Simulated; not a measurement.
Cells of relaxed bulk GaPt3 (Pm-3m, 14.72 Å³/atom, gap on the mesh 0.00 eV) whose upper half is shifted onto another sublattice; atoms and the cell's height are relaxed. Energies are the mean of the cell's two boundaries over the bulk on a matched mesh.

All numbers below come from an electronic-structure code, DFT PBEsol, scalar-relativistic, plane waves, PAW.

Settings: cutoff 420 eV, Γ-centred mesh 10×10×3 on the computed 16-atom cell, Gaussian smearing of 0.10 eV; no spin polarisation.

Start ((001), shift by [0.5, 0.5, 0] of the cube):

```yaml
crystal:
  lattice:
    - [3.88997, 0.00000, 0.00000]
    - [0.00000, 3.88997, 0.00000]
    - [0.00000, 0.00000, 15.55987]
  atoms:
    - { symbol: Ga, position: [0.00000, 0.00000, 0.00000] }
    - { symbol: Pt, position: [0.00000, 0.50000, 0.12500] }
    - { symbol: Pt, position: [0.50000, 0.50000, 0.00000] }
    - { symbol: Pt, position: [0.50000, 0.00000, 0.12500] }
    - { symbol: Ga, position: [0.00000, 0.00000, 0.25000] }
    - { symbol: Pt, position: [0.00000, 0.50000, 0.37500] }
    - { symbol: Pt, position: [0.50000, 0.50000, 0.25000] }
    - { symbol: Pt, position: [0.50000, 0.00000, 0.37500] }
    - { symbol: Pt, position: [0.00000, 0.00000, 0.50000] }
    - { symbol: Pt, position: [0.00000, 0.50000, 0.62500] }
    - { symbol: Ga, position: [0.50000, 0.50000, 0.50000] }
    - { symbol: Pt, position: [0.50000, 0.00000, 0.62500] }
    - { symbol: Pt, position: [0.00000, 0.00000, 0.75000] }
    - { symbol: Pt, position: [0.00000, 0.50000, 0.87500] }
    - { symbol: Ga, position: [0.50000, 0.50000, 0.75000] }
    - { symbol: Pt, position: [0.50000, 0.00000, 0.87500] }
```

Task: Relax it.

Result: The free energy falls by 1 meV/atom.

```
boundary energy (mJ/m²)                  : 633
boundary energy on a denser mesh (mJ/m²) : 636
excess width (Å)                         : -0.03
gap on the mesh (eV)                     : 0
denser mesh                              : 16×16×6
```

Relaxed structure:
```
CELL_PARAMETERS angstrom
3.88997 0.00000 0.00000
0.00000 3.88997 0.00000
0.00000 0.00000 15.50697
ATOMIC_POSITIONS crystal
Ga 0.00000 0.00000 0.00117
Pt 0.00000 0.50000 0.12500
Pt 0.50000 0.50000 0.99926
Pt 0.50000 0.00000 0.12500
Ga 0.00000 0.00000 0.24883
Pt 0.00000 0.50000 0.37500
Pt 0.50000 0.50000 0.25074
Pt 0.50000 0.00000 0.37500
Pt 0.00000 0.00000 0.49926
Pt 0.00000 0.50000 0.62500
Ga 0.50000 0.50000 0.50117
Pt 0.50000 0.00000 0.62500
Pt 0.00000 0.00000 0.75074
Pt 0.00000 0.50000 0.87500
Ga 0.50000 0.50000 0.74883
Pt 0.50000 0.00000 0.87500
```

Spin-orbit coupling is left out, which matters for the bands of heavy elements.

Small energy differences in metals hang on the k mesh (about 10 mJ/m² or 1 to 2 meV/atom on the mesh of the relaxation).

The run took 4.8 min on 4 threads of Arm Neoverse N1, on a shared host, peak memory 1.7 GiB.